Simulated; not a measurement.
## BeTe: what changed settings do

The reference input for the program (plane-wave DFT with PAW):

```yaml
crystal:
  lattice:
    - [0.0, 2.8314587876, 2.8314587876]
    - [2.8314587876, 0.0, 2.8314587876]
    - [2.8314587876, 2.8314587876, 0.0]
  atoms:
    - { symbol: Be, position: [0.0, 0.0, 0.0] }
    - { symbol: Te, position: [0.75, 0.75, 0.75] }
basis:
  ecutwfc: 420
kpoints:
  mp_grid: { grid: [4, 4, 4] }
hamiltonian:
  xc: pbe
scf:
  occupations: { method: gaussian, width: 0.1 }
output:
  forces: true
  stress: true
  eigenvalues: true
```

Command:

```bash
dft run input.yaml --threads 1 --pin off --max-ram 1331MiB --backend cpu --events-out ev --progress --plain --runs-dir out
```

The run converges in 6 SCF iterations on 8 irreducible k-points: pressure 0.46 GPa, gap on the sampled k-points 2.02 eV.

The inputs are trials, many of them unsound on purpose. Their numbers show the effect of the settings and aren't properties of the material. Each trial's input is given as a difference from the reference's; energies are extrapolated to zero smearing where there is one, and pressure is positive in compression. Charged cells sit in a uniform background, and their pressures hang on that convention.

Trial 1 (strained):

```diff
 crystal:
   lattice:
-    - [0.0, 2.8314587876, 2.8314587876]
-    - [2.8314587876, 0.0, 2.8314587876]
-    - [2.8314587876, 2.8314587876, 0.0]
+    - [-0.0189542225, 2.9525522174, 2.7791000809]
+    - [2.8375275125, 0.0286873004, 2.731458558]
+    - [2.7675213509, 2.8349045329, 0.098693462]
+total_charge: 2
 basis:
+  precision: f64
 kpoints:
-  mp_grid: { grid: [4, 4, 4] }
+  mp_grid: { grid: [3, 5, 2] }
```

What does the program give?

The run converges in 7 SCF iterations on 16 irreducible k-points: pressure 12.99 GPa (with the neutralising background of the charged cell), largest force 0.999 eV/Å, no gap.

Trial 2:

```diff
 basis:
-  ecutwfc: 420
+  ecutwfc: "10 Ha"
+  xc_grid: fine
 scf:
+  n_extra_bands: 2
+  mixing: { beta: 0.2, ndim: 12 }
+  initial_density: { chi_scale: 0, normalization: atom }
+  convergence: { dr2_threshold: "1e-11 eV" }
+  max_iter: 65
```

How does this run end?

The program refuses the input:

```text
Error: YAML parse error: error: line 11 column 12: basis.xc_grid: `fine` is not a whole number from 1 to 63 (the points along each axis for each point of the dense box); leave the key out and the level goes by the root key accuracy, what the run computes, its functional and its kind of files
```

Next try, with these keys changed back:

```diff
 basis:
-  xc_grid: fine
```

The run converges in 9 SCF iterations on 8 irreducible k-points: energy 150 meV per atom above the reference, pressure 0.52 GPa, gap on the sampled k-points 2.01 eV. It warns that the cutoff lies under the recommended one, 420 eV for these potentials.

Trial 3:

```diff
 basis:
+  ecutrho_ratio: 6
 scf:
+  self_checks: high
```

What does the program give?

The run converges in 6 SCF iterations on 8 irreducible k-points: the reference's energy to 0.01 meV per atom, pressure 0.46 GPa, gap on the sampled k-points 2.02 eV.

Trial 4:

```diff
 basis:
-  ecutwfc: 420
+  ecutwfc: "19 Ha"
 scf:
-  occupations: { method: gaussian, width: 0.1 }
+  occupations: { method: fixed }
+  n_extra_bands: 3
```

What happens?

The run converges in 6 SCF iterations on 8 irreducible k-points: energy 0.50 meV per atom below the reference, pressure 0.46 GPa, gap on the sampled k-points 2.02 eV.

Trial 5:

```diff
 crystal:
+  symmetry: { tolerance: 0.01 }
 basis:
+  ecutrho_ratio: 3
 kpoints:
-  mp_grid: { grid: [4, 4, 4] }
+  mp_grid: { grid: [2, 2, 2] }
 scf:
-  occupations: { method: gaussian, width: 0.1 }
+  occupations: { method: fermi_dirac, width: 0.027 }
+  max_iter: 300
+relax:
+  adjacent_minimum: "off"
+  f_tol: 0.02
+elastic: {}
```

How does this run end?

The program refuses the input:

```text
Error: YAML parse error: relax, elastic: an input makes one kind of run: give each of these sections an input of its own (the manual's quickstart, § A run on a saved structure, says how one follows another)
```

Next try, with these keys changed back:

```diff
-relax:
-  adjacent_minimum: "off"
-  f_tol: 0.02
-elastic: {}
```

The run converges in 6 SCF iterations on 3 irreducible k-points: energy 796 meV per atom above the reference, pressure 7.23 GPa, gap on the sampled k-points 1.94 eV. It warns that the density cutoff lies under the recommended one.

Trial 6:

```diff
 hamiltonian:
-  xc: pbe
+  xc: rpbe
+  dispersion: none
```

How does this run end?

The run converges in 6 SCF iterations on 8 irreducible k-points: pressure 2.02 GPa, gap on the sampled k-points 2.12 eV.

Trial 7 (volume scaled):

```diff
 crystal:
   lattice:
-    - [0.0, 2.8314587876, 2.8314587876]
-    - [2.8314587876, 0.0, 2.8314587876]
-    - [2.8314587876, 2.8314587876, 0.0]
+    - [0.0, 2.8086234484, 2.8086234484]
+    - [2.8086234484, 0.0, 2.8086234484]
+    - [2.8086234484, 2.8086234484, 0.0]
 basis:
+  ecutrho_ratio: 12
 kpoints:
-  mp_grid: { grid: [4, 4, 4] }
+  mp_grid: { grid: [2, 2, 2] }
 hamiltonian:
-  xc: pbe
+  xc: blyp
 output:
-  stress: true
+  stress: false
+  dos: { projected: true }
```

What does the program give?

The run converges in 6 SCF iterations on 3 irreducible k-points: gap on the sampled k-points 2.08 eV.

Trial 8:

```diff
 basis:
-  ecutwfc: 420
+  ecutwfc: 40
 kpoints:
-  mp_grid: { grid: [4, 4, 4] }
+  mp_grid: { grid: [2, 2, 2] }
 hamiltonian:
-  xc: pbe
+  xc: r2scan
+  pseudopotentials: { kind: nc }
 scf:
+  n_extra_bands: 12
+  max_iter: 50
+magnetization:
+  spin_polarized: true
+  initial_magnetization: 6.0
```

What does the program give?

The run converges in 15 SCF iterations on 3 irreducible k-points: pressure -1122 GPa (unreliable at so low a cutoff), gap on the sampled k-points 1.45 eV, cell moment 0.00 μB, on another set of potentials (valence electrons Be 4, Te 16; in the reference Be 2, Te 16). It warns that the cutoff lies under the recommended one, 1520 eV for these potentials; that the starting moments were lost; that the state wasn't tested for a lower one.

Trial 9 (volume scaled):

```diff
 crystal:
   lattice:
-    - [0.0, 2.8314587876, 2.8314587876]
-    - [2.8314587876, 0.0, 2.8314587876]
-    - [2.8314587876, 2.8314587876, 0.0]
+    - [0.0, 2.8181831663, 2.8181831663]
+    - [2.8181831663, 0.0, 2.8181831663]
+    - [2.8181831663, 2.8181831663, 0.0]
```

What does the program give?

The run converges in 6 SCF iterations on 8 irreducible k-points: energy 1.73 meV per atom above the reference, pressure 1.29 GPa, gap on the sampled k-points 1.98 eV.

Trial 10:

```diff
 basis:
-  ecutwfc: 420
+  ecutwfc: 500
 hamiltonian:
-  xc: pbe
+  xc: r2scan
```

How does this run end?

The run converges in 6 SCF iterations on 8 irreducible k-points: pressure 0.25 GPa, gap on the sampled k-points 2.37 eV.

Wall-clock times with 2 atoms in the input, where recorded: PBE single point (7 runs), 1.3 to 3.3 s each; RPBE single point, 1.9 s; BLYP single point, 2.2 s; r2SCAN single point (2 runs), 0.83 to 4.3 s each. They ran on one thread (processor not recorded). Each time covers all that its run computed. The program was a development build.
